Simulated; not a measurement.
# Gradients around a point defect in GaP with Hf replacing Ga

Defect: Hf replacing Ga, cell charge +1, 54 atoms; a supercell of GaP (zinc blende type, F-43m) built from an entry of the Crystallography Open Database (COD), with all atoms left at the host's positions.

Space group F-43m (No. 216); a = 16.3515 Å.

| site | Wyckoff | site symmetry | x | y | z |
| --- | --- | --- | --- | --- | --- |
| Hf | 4a | -43m | 0.0000 | 0.0000 | 0.0000 |
| Ga2 | 48h | ..m | 0.1667 | 0.0000 | 0.1667 |
| Ga5 | 16e | .3m | 0.3333 | 0.8333 | 0.1667 |
| Ga9 | 16e | .3m | 0.6667 | 0.6667 | 0.3333 |
| Ga15 | 24f | 2.mm | 0.5000 | 0.6667 | 0.5000 |
| P28 | 16e | .3m | 0.0833 | 0.9167 | 0.0833 |
| P29 | 24g | 2.mm | 0.2500 | 0.9167 | 0.2500 |
| P33 | 48h | ..m | 0.5833 | 0.7500 | 0.4167 |
| P41 | 16e | .3m | 0.4167 | 0.5833 | 0.4167 |
| P54 | 4c | -43m | 0.7500 | 0.2500 | 0.7500 |

One atom of each set is listed; the run and its k-mesh use a cell of 54 atoms with edges of 11.56, 11.56, 11.56 Å.

Computed with an electronic-structure code: DFT, PBE, plane waves and PAW, scalar-relativistic, 420 eV cutoff, Γ-centred 2×2×2 k-points, Fermi–Dirac smearing 0.01 eV, cell charge +1.

V_zz is the principal component of the electric field gradient with the largest magnitude, η = (V_xx − V_yy)/V_zz and C_Q = eQV_zz/h.

Moments used: Q(177Hf) = 3365 mb; Q(69Ga) = 171.0 mb. A dash for C_Q marks nuclei without such a moment.

Problem. List the sites by distance from the defect with their parameters.

Solution. The run is not spin-polarised.

| site | atoms alike | distance (Å) | V_zz (10²¹ V/m²) | η | C_Q (MHz) |
| --- | --- | --- | --- | --- | --- |
| Hf | 1 | 0.00 | 0.00 | – | 0 |
| P28 | 4 | 2.36 | -6.19 | 0.00 | – |
| Ga2 | 12 | 3.85 | 2.31 | 0.13 | 9.55 |
| P33 | 12 | 4.52 | -0.45 | 0.39 | – |
| Ga15 | 6 | 5.45 | -0.20 | 0.97 | -0.841 |
| P29 | 6 | 5.94 | 1.06 | 0.33 | – |
| Ga5 | 4 | 6.68 | -0.32 | 0.00 | -1.34 |
| Ga9 | 4 | 6.68 | -0.31 | 0.00 | -1.30 |
| P41 | 4 | 7.08 | 0.017 | 0.00 | – |
| P54 | 1 | 7.08 | 0.00 | – | – |

In the pure host every site is cubic and has no gradient, so all of these come from the defect and its images; values under about 0.05 can also be numerical noise.

The impurity has 4 P at 2.36 Å.

The defect repeats with the cell of 54 atoms, so it feels its images. P29, Ga5, Ga9, P41 and P54 lie about as near to a second image as to the first, so V_zz and η there (zeros too) aren't those beside a lone defect. A uniform background compensates the cell's charge. Without spin–orbit coupling the gradients at and beside Hf can be off by some per cent, at some sites by more. With a gap of 0.9 eV on this mesh, small gradients can still move by 0.1 × 10²¹ V/m² or more as the k-mesh gets denser. The neighbours have not yet relaxed around the defect (largest force 1.9 eV/Å), and relaxing can change the values around it severalfold. Where η is near 1 the sign of V_zz means little.

Run time: a run of the calculation behind this (54 atoms in its input) needed 37 s (wall time) on 4 threads of Arm Neoverse V2, with a peak memory of 4.8 GiB. Command: `dft run input.yaml --threads 4 --pin off --max-ram 8192MiB --backend cpu --events-out ev --progress --plain --runs-dir out`. The machine was shared, and the program was a development build.
